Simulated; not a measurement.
SnS:

```
Sn S
1.0
     0.00000    3.26514    3.26514
     3.26514    0.00000    3.26514
     3.26514    3.26514    0.00000
Sn S
1 1
Direct
  0.00000 0.00000 0.00000
  0.25000 0.25000 0.25000
```

Measurements of this composition are mostly on another form, of space group No. 62.

Base run:

| Quantity | Value |
| --- | --- |
| Program | unnamed code |
| Functional | HSE(alpha, omega) |
| Potentials or basis | all-electron PAW datasets made for the crystal |
| Cutoff | 270 eV (chosen from the basis error) |
| k mesh | 4 × 4 × 4 |
| Occupations | fermi-dirac, width 0.05 eV |
| Spin | no spin polarisation |

Its results: band gap on the k mesh 1.03 eV, indirect (least direct gap 1.72 eV); pressure -1.2 GPa.

Question: After a change of settings the same cell gave: band gap on the k mesh 0.26 eV, indirect (least direct gap 0.83 eV); pressure -0.3 GPa. Which change was it?
A. share of exact exchange from 0.5 to 0.2
B. share of exact exchange from 0.5 to 0.05
C. share of exact exchange from 0.5 to 0.25
D. share of exact exchange from 0.5 to 0.3

Answer: B.

Caveats: spin-orbit coupling is left out, which moves the levels of the heavy elements.

Runs at the PBE level aren't shown here.

Timing: 8 timed runs behind this (HSE(alpha single point; inputs of 2 atoms) took 36 to 49 s of wall time each (median 43 s), on one thread of Arm Neoverse V2. Launch command: `dft run input.yaml --threads 1 --pin off --max-ram 3072MiB --backend cpu --events-out ev --progress --plain --runs-dir out`. The hosts were shared, so the times are rough. The program was a development build.
